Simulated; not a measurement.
Layered crystal of MoSe2, relaxed:

```
Mo Se
1.0
     3.28285    0.00000    0.00000
    -1.64143    2.84304    0.00000
     0.00000    0.00000   17.57792
Mo Se
1 2
Direct
  0.00000 0.00000 0.00000
  0.33333 0.66667 0.09528
  0.33333 0.66667 0.90472
```

Theory: DFT PBE+D3(BJ), scalar-relativistic, plane waves, PAW. Settings: cutoff 420 eV, Γ-centred mesh 9×9×2 on the computed 3-atom cell, Gaussian smearing of 0.02 eV; no spin polarisation.

(1) What does it cost to take out one layer and relax it free-standing?

Gaps are read on the k meshes alone.

An odd mesh misses points on the zone edge, so a gap read on it can be too wide.

Answers

(1) 0.3 meV/Å² (1 meV/atom). The layer's area changes by 0.0 %. The gap on the mesh goes from 1.55 eV to 1.56 eV. The layer is isolated along c and computed on a 9×9×1 mesh.

The reference crystal is a form of MoSe2, which isn't its usual structure.

Of two of the runs behind this (PBE+D3(BJ) cell relaxation; inputs of 3 atoms), the shorter took 15 s of wall time and the longer 41 s, on 1 to 2 threads of Intel Xeon Platinum 8259CL (Skylake/Cascade Lake), where recorded. Some hosts were shared with other jobs. The program was a development build.
